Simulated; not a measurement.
A first try at a calculation of the elastic constants of HgS, space group Fm-3m, using the program's Python interface.

Script `hgs.py`:
```python
'''Elastic constants of HgS.'''

import dft as az
import numpy as np


def main() -> None:
    hgs = (
        az.Lattice.fcc(5.58153)
        .space_group(225)
        .atom('Hg', [0.0, 0.0, 0.0])
        .atom('S', [0.5, 0.0, 0.0])
        .primitive()
    )

    calculation = (
        hgs.calculation()
        .occupations('fixed')
        .functional(az.Functional.PBESOL)
        .basis(19 * az.Ha)
        .kpoints(8, 8, 8)
    )
    done = calculation.elastic('relaxed_ion').run()
    elastic = done.elastic

    print('C_ij (GPa), Voigt order xx yy zz yz xz xy')
    for row in elastic.c_gpa:
        print(' '.join(f'{value:8.1f}' for value in row))
    print('smallest eigenvalue of C:', round(elastic.stability.min_eigenvalue_gpa, 1), 'GPa; stable:', elastic.stability.stable)
    # averaged moduli need a positive definite tensor
    if elastic.stability.min_eigenvalue_gpa > 0:
        m = elastic.moduli
        anisotropy = 5 * m.g_voigt_gpa / m.g_reuss_gpa + m.k_voigt_gpa / m.k_reuss_gpa - 6
        print(f'Voigt K {m.k_voigt_gpa:.1f} G {m.g_voigt_gpa:.1f}; Reuss K {m.k_reuss_gpa:.1f} G {m.g_reuss_gpa:.1f}; universal anisotropy index {anisotropy:.3f}')
        S = np.linalg.inv(elastic.c_gpa)
        print('Young modulus along x, y, z (GPa):', np.round(1 / np.diag(S)[:3], 1))
        print('linear compressibility along x, y, z (1/TPa):', np.round(1000 * S[:3, :3].sum(axis=1), 2))


if __name__ == '__main__':
    main()
```

Output of `python hgs.py`:
```text
RunWarning: iter 1: σ=0 fill of 13 bands saw a band overlap (occupied 10.3712 eV > unoccupied 8.4327 eV) — on an unconverged iterate often a transient of an unconverged empty band; one that stands at the close is told there (band_overlap_at_count); if the run fails to converge, the spectrum is likely genuinely metallic at σ=0 — use a smearing of finite width or the tetrahedron method (which not every kind of run takes: see the entry of scf.occupations.method in the input reference), with at [...]
RunWarning: the bands overlap at the fill by count (13 filled at each k-point of a channel): the highest filled level, 10.319964 eV at k-index 4, stands 1.9130 eV over the lowest empty one, 8.406926 eV at k-index 20, so that a fill of the lowest levels lies lower and no gap is reported. A metal, or a carrier in a host's bands, wants a smearing of finite width or the tetrahedron method (`scf.occupations.method`). A defect's level that its images broaden is meant whole, and this fill is then the [...]
C_ij (GPa), Voigt order xx yy zz yz xz xy
    77.5     48.9     48.9     -0.0     -0.0     -0.0
    48.9     77.5     48.9     -0.0     -0.0     -0.0
    48.9     48.9     77.5     -0.0     -0.0     -0.0
     0.0      0.0      0.0     25.2      0.0      0.0
     0.0      0.0      0.0     -0.0     25.2      0.0
     0.0      0.0      0.0     -0.0      0.0     25.2
smallest eigenvalue of C: 25.2 GPa; stable: True
Voigt K 58.4 G 20.9; Reuss K 58.4 G 19.3; universal anisotropy index 0.395
Young modulus along x, y, z (GPa): [39.7 39.7 39.7]
linear compressibility along x, y, z (1/TPa): [5.7 5.7 5.7]
```
(Warnings from the package without file and line, shortened, repeats left out.)

The script ran to its end, but the result can't be trusted. Why?

The fault: fixed occupations, though the bands overlap at this level of theory. The correction:

```diff
--- before
+++ after
@@ -17,3 +17,3 @@
         hgs.calculation()
-        .occupations('fixed')
+        .occupations('fermi_dirac', width=0.05)
         .functional(az.Functional.PBESOL)
```

With that change:

```console
$ python hgs.py
C_ij (GPa), Voigt order xx yy zz yz xz xy
    61.1     53.8     53.8     -0.0     -0.0     -0.0
    53.8     61.1     53.8     -0.0     -0.0     -0.0
    53.8     53.8     61.1     -0.0      0.0     -0.0
     0.0      0.0      0.0     24.5      0.0      0.0
     0.0      0.0      0.0     -0.0     24.5      0.0
     0.0      0.0      0.0     -0.0      0.0     24.5
smallest eigenvalue of C: 7.3 GPa; stable: True
Voigt K 56.3 G 16.2; Reuss K 56.3 G 7.5; universal anisotropy index 5.852
Young modulus along x, y, z (GPa): [10.7 10.7 10.7]
linear compressibility along x, y, z (1/TPa): [5.93 5.93 5.93]
```

For a metal this k-point mesh is coarse: on a finer one energies can move by several to tens of meV an atom and pressures by half a GPa or more, differences at one mesh by less. A positive definite tensor excludes instabilities under uniform strain alone; phonons elsewhere in the zone can still be imaginary. The cell stands under -4.9 GPa at these settings. Spin-orbit coupling, which matters for elements this heavy, is left out. The structure comes from a database of computed cells and needn't be a stable or known phase. The constants belong to the cell that was strained; where it wasn't relaxed first it may be under stress. The whole script took 15 s on 1 thread of Intel(R) Xeon(R) 6975P-C (Granite Rapids), on a shared host, peak memory 0.49 GiB.

(A comment or docstring line of the script was reworded after the run, the code is as it ran; lines on the test bed's own set-up are left out of the output.)
